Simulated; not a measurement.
Crystal: EuGe3Pt.

```
CELL_PARAMETERS angstrom
-2.23165 2.23165 5.03125
2.23165 -2.23165 5.03125
2.23165 2.23165 -5.03125
ATOMIC_POSITIONS crystal
Pt 0.64751 0.64751 0.00000
Eu 0.00000 0.00000 0.00000
Ge 0.25688 0.75688 0.50000
Ge 0.75688 0.25688 0.50000
Ge 0.40450 0.40450 0.00000
```

Base run:

- Program: an electronic-structure code
- Functional: PBEsol
- Potentials or basis: built-in PAW
- Cutoff: 420 eV
- Density cutoff: 1680 eV
- k mesh: 8 × 8 × 8
- Occupations: fermi-dirac, width 0.05 eV
- Spin: collinear spin, ferromagnetic start
- Starting moments: [0.0, 7.0, 0.0, 0.0, 0.0] μB

Its results: band gap on the k mesh none (metal or under the smearing width); pressure -1.9 GPa; net moment 6.77 μB per cell; site moments Pt -0.02; Eu +6.73; Ge -0.01 μB; largest force 0.154 eV/Å.

Q: The run is repeated on the same cell with these changes: functional from PBEsol to r2SCAN; cutoff from 420 eV to 500 eV; density cutoff from 1680 eV to 2000 eV. What comes out?

A: Band gap on the k mesh none (metal or under the smearing width); pressure 0.3 GPa; net moment 6.81 μB per cell; site moments Pt -0.02; Eu +6.80; Ge -0.02, -0.01 μB; largest force 0.125 eV/Å.

Caveats: without U or exact exchange the f levels are misplaced, which can close gaps and shift moments and volumes; the PAW data sets come from PBE, with cores solved anew for the run's functional, which leaves a small shift of forces and pressure; the magnetic or orbital state may not be the lowest (some runs).

Not every run made on this cell is shown here.

Wall time of the runs with 5 atoms in the input: PBEsol band structure, 1.7 min on 2 threads of Intel Xeon Platinum 8259CL (Skylake/Cascade Lake); r2SCAN band structure, 3.8 min on 2 threads of AMD EPYC 7R43 (Zen 3). The times give a sense of scale, and aren't a controlled comparison. The hosts were shared, so the times are rough. The program was a development build.
